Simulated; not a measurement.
Level of theory: DFT PBE, scalar-relativistic, plane waves, PAW. Settings: cutoff 420 eV, Γ-centred meshes spaced at most about 0.3 Å⁻¹ (2π included), Gaussian smearing. No spin polarisation.

All energies are static (0 K, no zero-point motion).

Two relaxed structures of CdS:

A.

```xyz
2
Lattice="0.0000 2.7475 2.7475 2.7475 0.0000 2.7475 2.7475 2.7475 0.0000" Properties=species:S:1:pos:R:3 pbc="T T T"
Cd    0.0000    0.0000    0.0000
S     2.7475    2.7475    2.7475
```

B.

```xyz
4
Lattice="4.1971 0.0000 0.0000 -2.0986 3.6348 0.0000 0.0000 0.0000 6.8278" Properties=species:S:1:pos:R:3 pbc="T T T"
Cd    0.0000    2.4232    0.0284
Cd    2.0986    1.2116    3.4423
S     0.0000    2.4232    2.6003
S     2.0986    1.2116    6.0142
```

Question: Which is lower in energy, and by how much?

Answer: B is lower, by 136 meV/atom. A has the rock salt type, space group Fm-3m (No. 225), 20.7 Å³/atom and a gap of 0.26 eV on its mesh; B has the wurtzite type, space group P6_3mc (No. 186), 26.0 Å³/atom and a gap of 1.11 eV. Counting S atoms around Cd (those within 1.25 times the shortest such distance or 1.15 times the sum of covalent radii), A has Cd 6 and B has Cd 4. The lower one is the more open, so pressure narrows the difference. Origin: A, reached from a Materials Project cell, among other starts; B, reached from a cell as deposited in COD, among other starts. Shaken at random and relaxed again, B came back. Checks on B: no imaginary mode on a 2×2×1 q mesh.

Kohn–Sham gaps at this level usually fall short of measured ones.
